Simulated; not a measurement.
This script for a convergence test of the plane-wave cutoff of SrAl2Si2, space group P-3m1 with the program through its Python package holds a mistake.

The script, `ecut_sral2si2.py`:
```python
"""Convergence of SrAl2Si2 with the plane-wave cutoff."""

import dft as az
from pymatgen.core import Lattice, Structure
from pymatgen.io.ase import AseAtomsAdaptor


def main() -> None:
    pmg_structure = Structure(
        Lattice([(4.190385, 0.0, 0.0), (-2.095193, 3.62898, 0.0), (0.0, 0.0, 7.439216)]),
        ["Sr", "Al", "Al", "Si", "Si"],
        [
            (0.0, 0.0, 0.0),
            (2 / 3, 1 / 3, 0.375904),
            (1 / 3, 2 / 3, 0.624096),
            (2 / 3, 1 / 3, 0.721937),
            (1 / 3, 2 / 3, 0.278063),
        ],
    )
    crystal = az.Crystal.from_ase(AseAtomsAdaptor.get_atoms(pmg_structure))

    base = (
        crystal.calculation()
        .functional("lda")
        .kpoints(7, 7, 4)
        .occupations("fermi_dirac")  # the run then minimises F = E - TS
        .spin("collinear", total=15, lock="hard")
        .scf(max_iterations=85)
        .stress()
    )

    rows = []
    for value in [250, 325, 400, 475, 550]:
        data = base.basis(value).run().report
        rows.append((value, data["free_energy_ev"] / len(data["lattice"]["sites"]), data["n_iterations"], sum(data["stress_gpa"][i][i] for i in range(3)) / 3, data["n_pw"]))

    print(" cutoff (eV)   F/atom (eV)    iterations       P (GPa)   plane waves")
    for row in rows:
        print(f"{str(row[0]):>12s}  {row[1]:12.5f}  {row[2]:12d}  {row[3]:12.3f}  {row[4]:12d}")

    # the last row is the reference
    for row in rows[:-1]:
        shift = 1000 * (row[1] - rows[-1][1])
        print(f"{row[0]}: {shift:+.2f} meV/atom" + ("  (within 1 meV)" if abs(shift) < 1 else ""))


if __name__ == "__main__":
    main()
```

```console
$ python ecut_sral2si2.py
DeckWarning: basis.ecutwfc = 250 eV is below the records' recommended 420 eV, and the density's cutoff is lower with it unless basis.ecutrho_ratio is high enough to keep the records' density cutoff: compare with a run at a higher cutoff
DeckWarning: output.stress: scf.convergence.dr2_threshold = 1e-7 eV (the SCF's general default) is looser than the 5e-10 eV advised for a printed stress (1e-10 eV for each atom of the cell: 5). What an SCF threshold leaves in a stress goes as its square root, and in the free energy as the threshold itself, and one [...]
DeckWarning: basis.ecutwfc = 325 eV is below the records' recommended 420 eV, and the density's cutoff is lower with it unless basis.ecutrho_ratio is high enough to keep the records' density cutoff: compare with a run at a higher cutoff
DeckWarning: basis.ecutwfc = 400 eV is below the records' recommended 420 eV, and the density's cutoff is lower with it unless basis.ecutrho_ratio is high enough to keep the records' density cutoff: compare with a run at a higher cutoff
 cutoff (eV)   F/atom (eV)    iterations       P (GPa)   plane waves
         250   -1129.56281             9        28.742          1015
         325   -1129.64607             9        28.604          1533
         400   -1129.65895             9        28.512          2029
         475   -1129.65973             9        28.513          2673
         550   -1129.65985             9        28.512          3293
250: +97.04 meV/atom
325: +13.79 meV/atom
400: +0.91 meV/atom  (within 1 meV)
475: +0.12 meV/atom  (within 1 meV)
```
(Warnings from the package without file and line, shortened.)

No error stopped it. What is wrong with the input all the same?

The fault: an unphysical total moment is held. The change:

`ecut_sral2si2.py`:
```python
"""Convergence of SrAl2Si2 with the plane-wave cutoff."""

import dft as az
from pymatgen.core import Lattice, Structure
from pymatgen.io.ase import AseAtomsAdaptor


def main() -> None:
    pmg_structure = Structure(
        Lattice([(4.190385, 0.0, 0.0), (-2.095193, 3.62898, 0.0), (0.0, 0.0, 7.439216)]),
        ["Sr", "Al", "Al", "Si", "Si"],
        [
            (0.0, 0.0, 0.0),
            (2 / 3, 1 / 3, 0.375904),
            (1 / 3, 2 / 3, 0.624096),
            (2 / 3, 1 / 3, 0.721937),
            (1 / 3, 2 / 3, 0.278063),
        ],
    )
    crystal = az.Crystal.from_ase(AseAtomsAdaptor.get_atoms(pmg_structure))

    base = (
        crystal.calculation()
        .functional("lda")
        .kpoints(7, 7, 4)
        .occupations("fermi_dirac")  # the run then minimises F = E - TS
        .scf(max_iterations=85)
        .stress()
    )

    rows = []
    for value in [250, 325, 400, 475, 550]:
        data = base.basis(value).run().report
        rows.append((value, data["free_energy_ev"] / len(data["lattice"]["sites"]), data["n_iterations"], sum(data["stress_gpa"][i][i] for i in range(3)) / 3, data["n_pw"]))

    print(" cutoff (eV)   F/atom (eV)    iterations       P (GPa)   plane waves")
    for row in rows:
        print(f"{str(row[0]):>12s}  {row[1]:12.5f}  {row[2]:12d}  {row[3]:12.3f}  {row[4]:12d}")

    # the last row is the reference
    for row in rows[:-1]:
        shift = 1000 * (row[1] - rows[-1][1])
        print(f"{row[0]}: {shift:+.2f} meV/atom" + ("  (within 1 meV)" if abs(shift) < 1 else ""))


if __name__ == "__main__":
    main()
```

After the fix:

Running `python ecut_sral2si2.py` prints:
```text
DeckWarning: basis.ecutwfc = 250 eV is below the records' recommended 420 eV, and the density's cutoff is lower with it unless basis.ecutrho_ratio is high enough to keep the records' density cutoff: compare with a run at a higher cutoff
DeckWarning: basis.ecutwfc = 325 eV is below the records' recommended 420 eV, and the density's cutoff is lower with it unless basis.ecutrho_ratio is high enough to keep the records' density cutoff: compare with a run at a higher cutoff
DeckWarning: basis.ecutwfc = 400 eV is below the records' recommended 420 eV, and the density's cutoff is lower with it unless basis.ecutrho_ratio is high enough to keep the records' density cutoff: compare with a run at a higher cutoff
 cutoff (eV)   F/atom (eV)    iterations       P (GPa)   plane waves
         250   -1137.70810             7        -2.431          1015
         325   -1137.77920             6        -2.579          1533
         400   -1137.79217             7        -2.695          2029
         475   -1137.79289             7        -2.698          2673
         550   -1137.79298             7        -2.699          3293
250: +84.88 meV/atom
325: +13.79 meV/atom
400: +0.81 meV/atom  (within 1 meV)
475: +0.10 meV/atom  (within 1 meV)
```
(Warnings from the package without file and line.)

Caveats:
- For a metal this k-point mesh is coarse: on a finer one energies can move by several to tens of meV an atom and pressures by half a GPa or more, differences at one mesh by less.
- Pressure is positive in compression.
- This cell is a computed structure, which may not be the phase found in nature.
- Shifts are counted from the last row, which is itself no proven limit.
- Finished in 17 s on 1 thread of Arm Neoverse V1 (shared host), peak memory 0.52 GiB.
